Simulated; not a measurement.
The system is Ti3Sn.

```
CELL_PARAMETERS angstrom
0.00000 3.30520 3.30520
3.30520 0.00000 3.30520
3.30520 3.30520 0.00000
ATOMIC_POSITIONS crystal
Sn 0.50000 0.50000 0.50000
Ti 0.00000 0.00000 0.00000
Ti 0.25000 0.25000 0.25000
Ti 0.75000 0.75000 0.75000
```

Measurements of this composition are mostly on another form, of space group No. 194.

Base run:

```yaml
Program: an electronic-structure code
Functional: PBEsol
Potentials_or_basis: all-electron LAPW, scalar-relativistic
Cutoff: 214 eV (chosen from the basis error)
Basis_error_allowed: 0.002 eV/atom
k_mesh: 7 × 7 × 7
Occupations: fermi-dirac, width 0.05 eV
Spin: no spin polarisation
```

Its results: pressure -5.2 GPa.

Problem. The run is repeated on the same cell with these changes: functional from PBEsol to r2SCAN. What comes out?

Solution. Pressure -2.2 GPa.

Wall times with 4 atoms in the input: PBEsol band structure, 13 s; r2SCAN band structure, 16 s. They ran on 2 threads of Arm Neoverse V2. Each time covers all that its run computed. The hosts were shared, so the times are rough. The program was a development build.
